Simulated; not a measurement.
input.yaml:

```yaml
crystal:
  lattice:
    - [0.0, 2.741845194, 5.9680500549]
    - [2.7399487761, 0.0, 5.9680500549]
    - [2.7399487761, 2.741845194, 0.0]
  atoms:
    - { symbol: Eu, position: [0.0, 0.0, 0.0], spin: 7.0 }
    - { symbol: Fe, position: [0.75, 0.75, 0.75], spin: 2.5 }
    - { symbol: Fe, position: [0.25, 0.25, 0.25], spin: 2.5 }
    - { symbol: As, position: [0.3712591404, 0.3712591404, 0.6287408596] }
    - { symbol: As, position: [0.6287408596, 0.6287408596, 0.3712591404] }
basis:
  ecutwfc: 500
  ecutrho_ratio: 4
kpoints:
  mp_grid: { grid: [8, 8, 8] }
hamiltonian:
  xc: r2scan
scf:
  occupations: { method: gaussian, width: 0.05 }
output:
  forces: true
  stress: true
  eigenvalues: true
  populations: true
magnetization:
  spin_polarized: true
relax:
  f_tol: 0.02
  max_steps: 40
  cell: { stress_tol: 0.2, fix: [volume] }
```

Launched as:
```sh
dft run input.yaml --threads 4 --pin off --max-ram 7168MiB --backend cpu --events-out ev --progress --plain --runs-dir out
```

The chain of runs began from a cell as deposited in COD, expanded in volume.

Question: What will the run give?

Answer: Energy lowered by 4.8 meV/atom, pressure 2.0 GPa, gap on the mesh zero (metallic), site spin moments Eu 6.78; Fe 2.84 μB (r²SCAN, scalar-relativistic).

The output:

```
Eu: projections on atomic orbitals take those of the free atom [Kr 4d10] 4f7 5s2 5p6 5d0 6s2, of charge +0.00 (hamiltonian.pseudopotentials.projection_atoms); the dataset's partial waves leave at most 1.0e-3 of an orbital's norm unspanned inside its sphere
Pseudopotentials: kind: paw
Pseudopotential: Eu, paw, valence charge 17, recommended cutoff 500 eV (meta_gga), Eu.paw
Pseudopotential: Fe, paw, valence charge 16, recommended cutoff 500 eV (meta_gga), Fe.paw
Pseudopotential: As, paw, valence charge 15, recommended cutoff 500 eV (meta_gga), As.paw
Crystal: 5 atoms, lattice volume = 89.670 Å³
Basis set: ecut = 500 eV, 2233 PW (Γ), exchange–correlation on 192×192×120 points (64 copies of the dense FFT grid, shifted against one another)
Bands: 55, of which v1, the nominal top of the filled ones, is band 40 counted from 1 (39 counted from 0)
Symmetry: 8 space group operations
Space group: Fmmm (ITA 69), of the structure as read, at distance tolerance 4.5e-5 Å
Magnetic group: BNS 69.521 (UNI 619), of the structure as read, at distance tolerance 4.5e-5 Å
k-points: 95 of 512
Initial density: superposition of atomic densities (chi_scale 0.1, normalization cell)
Starting moments: Σ|m| = 12 μB on 3 of 5 sites
Initial wavefunctions: pseudopotential atomic-orbital guess
Functional: x = r2scan, c = r2scan; τ floored in thin density (d = 2e-4 eV/Å³)
iter 1 solved again at ethr=1.15e-3 eV; its pass at ethr=3.10e-3 eV (dr2=9.06e-1 eV) is discarded
```

SCF trace (energy estimate counted from the last row; the run made several SCF loops, for ionic steps, more bands or searches for a lower state, numbered loop.iteration):
```tsv
iteration	ΔE (eV)	density residual (eV)	M (μB)
1.1	2.484	1.13e0	12.082
1.2	2.206	6.87e-1	12.068
1.3	1.456	6.66e-1	12.108
1.4	0.441	4.61e-1	12.197
1.5	0.466	7.37e-2	12.372
1.6	0.094	2.80e-2	12.415
1.7	0.073	2.26e-2	12.454
1.8	0.052	1.82e-2	12.493
1.9	0.034	1.23e-2	12.531
1.10	0.031	9.82e-3	12.537
1.11	0.025	1.54e-3	12.561
1.12	0.024	6.06e-4	12.541
1.13	0.024	1.36e-4	12.536
…	…	…	…
5.23	0.000	3.50e-11	12.660
5.24	0.000	9.08e-12	12.660
5.25	0.000	1.18e-9	12.660
5.26	0.000	5.63e-10	12.660
```

```
SCF converged after 26 iterations
Magnetization: 12.6598 μB (45.8299 up, 33.1701 down)
Absolute magnetization: 13.2265 μB (∫|ρ↑−ρ↓|, with the PAW one-centre terms)
Per-site moments (μB) at R_I (Å): [(6.77645, 1.28525), (2.83970, 1.00731), (2.83970, 1.00731), (-0.03192, 1.00731), (-0.03192, 1.00731)]
Free energy (F): -27484.203732 eV
E sigma→0 (E₀):  -27484.201928 eV
Entropy (-TS):   -0.003608 eV (-0.722 meV/atom)
Fermi energy:    14.507096 eV
--- Forces (eV/Å), atoms counted from 1 ---
  atom   1  Eu     0.00000000     0.00000000     0.00000000
  atom   2  Fe     0.00000000     0.00000000     0.00000000
  atom   3  Fe     0.00000000     0.00000000     0.00000000
  atom   4  As     0.00000000     0.00000000     0.00088453
  atom   5  As     0.00000000     0.00000000    -0.00088453
--- Stress (GPa, compression-positive) ---
        1.986363       0.000000       0.000000
        0.000000       2.004678       0.000000
        0.000000       0.000000       2.060867
  P = ⅓ Tr σ = 2.0173 GPa (20.173 kbar)
--- Relaxed structure (4 steps of the walk, 4 accepted, 1 SCFs on fresh bases) ---
  F+E_penalty+E_count = -27484.20373218 eV   max|allowed force component| = 8.845e-4 eV/Å   (the final SCF, on the basis selected at the relaxed cell)
  cell:  # Å, volume = 89.6701 Å³
    - [0.0, 2.70743, 6.11557]
    - [2.70784, 0.0, 6.11557]
    - [2.70784, 2.70743, 0.0]
  atoms:
    - { symbol: Eu, position: [0.00000, 0.00000, 0.00000] }
    - { symbol: Fe, position: [0.75, 0.75, 0.75] }
    - { symbol: Fe, position: [0.25, 0.25000, 0.25] }
    - { symbol: As, position: [0.37393, 0.37393, 0.62607] }
    - { symbol: As, position: [0.62607, 0.62607, 0.37393] }
--- Löwdin populations: 5 sites ---
  site symbol       q [e]    m [muB]
     0     Eu     17.0651     7.0246
     1     Fe     15.3219     2.8694
     2     Fe     15.3219     2.8694
     3     As     15.4131    -0.0054
     4     As     15.4131    -0.0054
```

Cost: 6.7 min on 4 threads of Arm Neoverse V1 (shared host), peak memory 1.8 GiB.

Without a U the 4f levels of Eu lie too near the Fermi level, so their share of the states there, and what hangs on it, is overstated. No spin–orbit coupling, a notable omission for heavy elements. Site moments are of spin, integrated over atomic spheres.
